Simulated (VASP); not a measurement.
Crystal: Mo2C.

```
CELL_PARAMETERS angstrom
4.73500 0.00000 0.00000
0.00000 6.02500 0.00000
0.00000 0.00000 5.21000
ATOMIC_POSITIONS crystal
Mo 0.24500 0.12500 0.08300
Mo 0.25500 0.37500 0.58300
Mo 0.74500 0.37500 0.91700
Mo 0.75500 0.12500 0.41700
Mo 0.75500 0.87500 0.91700
Mo 0.74500 0.62500 0.41700
Mo 0.25500 0.62500 0.08300
Mo 0.24500 0.87500 0.58300
C 0.00000 0.37500 0.25000
C 0.50000 0.12500 0.75000
C 0.00000 0.62500 0.75000
C 0.50000 0.87500 0.25000
```

* Program: VASP 6.6.1
* Task: relaxation of cell and atoms
* Functional: LDA
* Potentials or basis: VASP PAW LDA potentials, release 64 (Mo_sv, C)
* Cutoff: 600 eV
* k mesh: 8 × 6 × 8
* Occupations: methfessel-paxton, width 0.1 eV
* Spin: no spin polarisation

At the start: pressure -8.7 GPa; volume 12.39 Å³/atom.

Question: Where does the relaxation end?

Answer: Over 13 steps the energy falls by 14.3 meV/atom and the volume is 12.05 Å³/atom (-2.7 %); space group Pbcn (No. 60, to 0.05 Å).

The path:
| step | energy change (eV) | largest force (eV/Å) | pressure (GPa) | volume (Å³) |
| --- | --- | --- | --- | --- |
| 1 | 0.0000 | 0.5902 | -8.67 | 148.63 |
| 2 | 0.7296 | 0.9447 | 28.73 | 134.67 |
| 3 | -0.1485 | 0.3084 | 0.69 | 144.35 |
| 4 | -0.1486 | 0.3005 | 0.95 | 144.23 |
| 5 | -0.1619 | 0.2151 | -0.30 | 144.86 |
| 6 | -0.1655 | 0.1330 | 0.06 | 144.66 |
| 7 | -0.1697 | 0.0592 | -0.36 | 144.81 |
| 8 | -0.1705 | 0.0321 | -0.65 | 144.91 |
| 9 | -0.1699 | 0.0395 | 1.07 | 144.15 |
| 10 | -0.1714 | 0.0297 | 0.11 | 144.57 |
| 11 | -0.1717 | 0.0140 | 0.01 | 144.61 |
| 12 | -0.1717 | 0.0134 | 0.00 | 144.61 |
| 13 | -0.1718 | 0.0050 | -0.04 | 144.62 |

Final structure:
```yaml
crystal:
  lattice:
    - [4.68859, 0.00000, 0.00000]
    - [0.00000, 5.98108, 0.00000]
    - [0.00000, 0.00000, 5.15716]
  atoms:
    - { symbol: Mo, position: [0.24537, 0.12238, 0.07956] }
    - { symbol: Mo, position: [0.25463, 0.37762, 0.57956] }
    - { symbol: Mo, position: [0.74537, 0.37762, 0.92044] }
    - { symbol: Mo, position: [0.75463, 0.12238, 0.42044] }
    - { symbol: Mo, position: [0.75463, 0.87762, 0.92044] }
    - { symbol: Mo, position: [0.74537, 0.62238, 0.42044] }
    - { symbol: Mo, position: [0.25463, 0.62238, 0.07956] }
    - { symbol: Mo, position: [0.24537, 0.87762, 0.57956] }
    - { symbol: C, position: [0.00000, 0.37734, 0.25000] }
    - { symbol: C, position: [0.50000, 0.12266, 0.75000] }
    - { symbol: C, position: [0.00000, 0.62266, 0.75000] }
    - { symbol: C, position: [0.50000, 0.87734, 0.25000] }
```

Timing: the LDA cell relaxation behind this (12 atoms in its input) took 23 min of wall time on 4 MPI ranks of Intel Xeon 6975P-C (Granite Rapids). Launch command: `mpirun -np 4 vasp_std > vasp.out`. The host was shared with other jobs, which can slow a run.
